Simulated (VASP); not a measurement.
Crystal: ZrO2.

```
CELL_PARAMETERS angstrom
5.12647 0.00000 -0.02249
0.00000 5.21638 0.00000
-0.85402 0.00000 5.22356
ATOMIC_POSITIONS crystal
Zr 0.27726 0.04294 0.20949
Zr 0.72274 0.54294 0.29051
Zr 0.72274 0.95706 0.79051
Zr 0.27726 0.45706 0.70949
O 0.07110 0.33839 0.33984
O 0.92890 0.83839 0.16016
O 0.92890 0.66161 0.66016
O 0.07110 0.16161 0.83984
O 0.44837 0.75789 0.48004
O 0.55163 0.25789 0.01996
O 0.55163 0.24211 0.51996
O 0.44837 0.74211 0.98004
```

Base run:

```yaml
Program: VASP 6.6.1
Functional: PBEsol
Potentials_or_basis: VASP PAW PBE potentials, release 64 (Zr_sv, O)
Cutoff: 520 eV
k_mesh: 4 × 4 × 4
Occupations: gaussian, width 0.5 eV
Spin: no spin polarisation
```

Its results: band gap on the k mesh 3.58 eV, indirect (least direct gap 3.66 eV); pressure 0.2 GPa; largest force 0.007 eV/Å.

**Question.** The run is repeated on the same cell with these changes: potentials or basis from VASP PAW PBE potentials, release 64 (Zr_sv, O) to VASP PAW PBE potentials, release 64 (Zr_sv, O_h); cutoff from 520 eV to 900 eV; occupations from gaussian, width 0.5 eV to gaussian, width 0.02 eV. What comes out?

**Answer.** Band gap on the k mesh 3.58 eV, indirect (least direct gap 3.67 eV); pressure -0.3 GPa; largest force 0.010 eV/Å.

Caveats: the PAW data sets were made with another functional, which shifts forces and pressure a little; the cutoff is under 1.25 times the usual one of these potentials, so pressure, stress and relaxed cells hold a basis-set (Pulay) error (some runs).

A k mesh can miss the band edges.

Run times: of two timed runs behind this (PBEsol single point; inputs of 12 atoms), the shorter took 6.8 min of wall time and the longer 27 min, on one MPI rank of AMD EPYC 7R43 (Zen 3). Launch command: `mpirun -np 1 vasp_std > vasp.out`. The hosts were shared with other jobs.
